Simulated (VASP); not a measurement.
## Zn3Cd under changes of volume

One of the cells (16.621 Å³/atom); the others are scaled copies at fixed shape and fractional positions:

```
Cd Zn
1.0
    -2.02776    2.02776    4.04230
     2.02776   -2.02776    4.04230
     2.02776    2.02776   -4.04230
Cd Zn
1 3
Direct
  0.00000 0.00000 0.00000
  0.50000 0.50000 0.00000
  0.25000 0.75000 0.50000
  0.75000 0.25000 0.50000
```

The cell comes from a database or a generator and needn't be the stable form of this composition.

```yaml
Program: VASP 6.6.1
Functional: PBE
Potentials_or_basis: VASP PAW PBE potentials, release 64 (Cd, Zn)
Cutoff: 520 eV
k_mesh: 9 × 9 × 9
Occupations: fermi-dirac, width 0.05 eV
Spin: no spin polarisation
```

| volume (Å³/atom) | energy over the lowest point (meV/atom) | pressure (GPa) |
| --- | --- | --- |
| 15.318 | 54.55 | 10.0 |
| 15.644 | ? | ? |
| 15.969 | 22.53 | 5.9 |
| 16.621 | 5.40 | 2.6 |
| 16.947 | 1.41 | 1.3 |
| 17.273 | 0.00 | 0.1 |

Problem. What does the run at 15.644 Å³/atom give?

Solution. Energy over the lowest point 36.47 meV/atom; pressure 7.8 GPa.

Worked out: A Birch-Murnaghan fit of order 3 (a polynomial in V^(-2/3)) to the other rows has its minimum at 17.30 Å³/atom, just outside them, with B0 = V·E''(V) = 59 GPa and B' = 5.5 at fixed shape and positions, which overstates the stiffness. It gives 36.42 meV/atom at 15.644 Å³/atom, against the run's 36.47, and -dE/dV = 7.8 GPa, against 7.8.

Energies are extrapolated to zero smearing.

Time and hardware: 6 timed runs behind this (PBE equation of state; inputs of 4 atoms) needed 3 to 5.6 min of wall time each (median 3.7 min), on one MPI rank of Intel Xeon Platinum 8259CL (Skylake/Cascade Lake). Launch command: `mpirun -np 1 vasp_std > vasp.out`. The hosts were shared, so the times are rough.
